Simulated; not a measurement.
# Sb2WO6 — O-17 NMR of the central transition

Cell: a Materials Project structure (computed, not necessarily an observed phase), taken as it stands.

Space group P2_1 (No. 4); a = 5.5575, b = 4.9745, c = 9.2543 Å, β = 96.47°.

| site | Wyckoff | site symmetry | x | y | z |
| --- | --- | --- | --- | --- | --- |
| Sb1 | 2a | 1 | 0.6113 | 0.9493 | 0.1681 |
| Sb2 | 2a | 1 | 0.1132 | 0.5497 | 0.1665 |
| W | 2a | 1 | 0.7560 | 0.5374 | 0.5086 |
| O7 | 2a | 1 | 0.4653 | 0.2795 | 0.4420 |
| O8 | 2a | 1 | 0.9650 | 0.2254 | 0.4406 |
| O11 | 2a | 1 | 0.7638 | 0.3496 | 0.6872 |
| O12 | 2a | 1 | 0.7326 | 0.6425 | 0.3112 |
| O15 | 2a | 1 | 0.3876 | 0.6862 | 0.0605 |
| O16 | 2a | 1 | 0.8900 | 0.8194 | 0.0644 |

One atom of each set is listed.

All values are calculated (DFT, r2SCAN, plane waves and PAW, scalar-relativistic, 500 eV cutoff, Γ-centred 5×5×3 k-points, Fermi–Dirac smearing 0.02 eV), not measured.

O-17 has I = 5/2 and Q = -25.58 mb (Pyykkö 2018); at 11.7 T its Larmor frequency is ν₀ = 67.6 MHz. Only the quadrupole interaction is simulated: positions count from each site's isotropic chemical shift, and shift anisotropy, dipolar and J coupling are left out, though they dominate static lines narrower than about 10 kHz.

**Question.** Give C_Q, η, the quadrupolar product P_Q = |C_Q|(1 + η²/3)^½, the second-order isotropic shift and the breadth of the pattern (static powder) for each O site.

**Answer.** 

| site | first shell | C_Q (MHz) | η | P_Q (MHz) | δ_QIS (ppm) | breadth (kHz) |
| --- | --- | --- | --- | --- | --- | --- |
| O7 | 2 W at 1.82–2.10 Å, angle 148°; also 2 Sb at 3.20–3.32 Å | -1.80 | 0.47 | 1.87 | -4.58 | 2.14 |
| O8 | 2 W at 1.83–2.08 Å, angle 142°; also 2 Sb at 3.19–3.32 Å | -2.19 | 0.34 | 2.23 | -6.56 | 2.89 |
| O11 | 1 W at 1.89 Å, 1 Sb at 2.08 Å, angle 154°; also 1 Sb at 2.65 Å | -3.05 | 0.58 | 3.21 | -13.6 | 6.53 |
| O12 | 1 W at 1.89 Å, 1 Sb at 2.08 Å, angle 143°; also 1 Sb at 2.67 Å | -3.97 | 0.37 | 4.06 | -21.7 | 9.73 |
| O15 | 2 Sb at 1.99–2.02 Å, angle 116°; also 1 Sb at 2.42 Å | 5.33 | 0.71 | 5.75 | -43.5 | 21.6 |
| O16 | 2 Sb at 1.99–2.02 Å, angle 117°; also 1 Sb at 2.42 Å | 5.27 | 0.78 | 5.78 | -43.9 | 22.0 |

δ_QIS = −(ν_Q²/30ν₀²)[I(I+1) − 3/4](1 + η²/3) × 10⁶ ppm with ν_Q = 3|C_Q|/[2I(2I−1)]; it falls as 1/B₀² in ppm, and the breadth as 1/B₀ in kHz.

At O7 and O8 V_zz runs parallel to the line that joins its two neighbours (within 6°) in each case. At O11 and O12 V_zz points along the longer of its two bonds, to Sb (within 7°) in each case. At O15 V_zz stands upright on the plane of its two bonds (within 4°).

The largest force is 0.4 eV/Å, so the atoms aren't at the calculated equilibrium and relaxing them would move these values. Without spin–orbit coupling the gradients at and beside W can be off by some per cent, at some sites by more.

Hardware: 1 thread of Arm Neoverse V1 (aarch64; 8 cores open to the job, memory cap 2.5 GiB, no GPU), a shared host with a load of 0.6 a core. Wall time 4.1 min, CPU time 4.1 min, peak memory 1.2 GiB.
